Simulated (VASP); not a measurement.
Ba2PdO3:

```
Pd Ba O
1.0
    -1.91810    2.04000    6.66750
     3.83620   -4.08000   13.33500
     1.91810    2.04000   -6.66750
Pd Ba O
2 4 6
Direct
  0.00000 0.00000 0.00000
  0.00000 0.50000 0.00000
  0.64610 0.32305 0.00000
  0.35390 0.17695 0.00000
  0.64610 0.82305 0.00000
  0.35390 0.67695 0.00000
  0.50000 0.00000 0.50000
  0.84810 0.42405 0.00000
  0.15190 0.07595 0.00000
  0.50000 0.50000 0.50000
  0.84810 0.92405 0.00000
  0.15190 0.57595 0.00000
```

Base run:

```yaml
Program: VASP 6.6.1
Functional: PBEsol
Potentials_or_basis: VASP PAW PBE potentials, release 64 (Pd, Ba_sv, O)
Cutoff: 450 eV
k_mesh: 6 × 3 × 8
Occupations: gaussian, width 0.05 eV
Spin: collinear spin, ferromagnetic start
Starting_moments: "[2.0, 2.0, 0.0, 0.0, 0.0, 0.0, 0.0, 0.0, 0.0, 0.0, 0.0, 0.0] μB"
```

Its results: band gap on the k mesh none (metal or under the smearing width); net moment 0.00 μB per cell; largest force 0.363 eV/Å.

Problem. The run is repeated on the same cell with these changes: hubbard terms from none to Pd d U = 4.5 eV. What comes out?

Solution. Band gap on the k mesh 0.65 eV; net moment 0.00 μB per cell; largest force 0.155 eV/Å.

The U term pushes filled and empty states of the shell apart.

Caveats: the PAW data sets were made with another functional, which shifts forces and pressure a little; spin-orbit coupling is left out, which moves the levels of the heavy elements (some runs); an odd mesh through Γ misses points on the zone boundary, where band edges often lie (some runs).

Wall times with 12 atoms in the input: PBEsol+U single point, 64 min; PBEsol single point, 81 min. They ran on one MPI rank of Intel Xeon Platinum 8488C (Sapphire Rapids). Launch command: `mpirun -np 1 vasp_std > vasp.out`. This isn't a like-for-like benchmark. The hosts were shared with other jobs.
